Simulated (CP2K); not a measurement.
## TiMo: equation of state with PBE

The system is TiMo.

```
Mo Ti
1.0
     2.84799    0.00000    0.00000
    -1.06465    2.64151    0.00000
     0.00000    0.00000    4.25072
Mo Ti
1 1
Direct
  0.00000 0.00000 0.00000
  0.50000 0.50000 0.50000
```

The cell comes from a database or a generator and needn't be the stable form of this composition.

- Program: CP2K 2026.2
- Task: equation of state
- Functional: PBE
- Potentials or basis: POTENTIAL_UZH Mo GTH-PBE-q14, Ti GTH-PBE-q12; TZVP-MOLOPT-PBE-GTH basis
- Density cutoff: 6123 eV
- k mesh: 10 × 10 × 6
- Occupations: fermi-dirac, width 0.05 eV
- Spin: no spin polarisation

```
Equilibrium volume                        : 16.03 Å³/atom
Bulk modulus at fixed shape and positions : 174 GPa
Pressure derivative of the bulk modulus   : 4.1
```

Energy against volume, from the lowest point:
```
volume (Å³/atom)  energy (meV/atom)
          15.030              37.71
          15.350              16.78
          15.669               4.44
          15.989               0.00
          16.309               2.45
          16.629              11.28
          16.948              25.91
```

All runs of the series together: 15 min on 1 thread of Arm Neoverse V2 (shared host).

Caveat: the cell was scaled at fixed shape and fractional positions, which overstates the stiffness of a crystal with free parameters, most of all of layers and chains; the basis of atomic orbitals isn't converged, which shifts pressures, moduli and gaps.
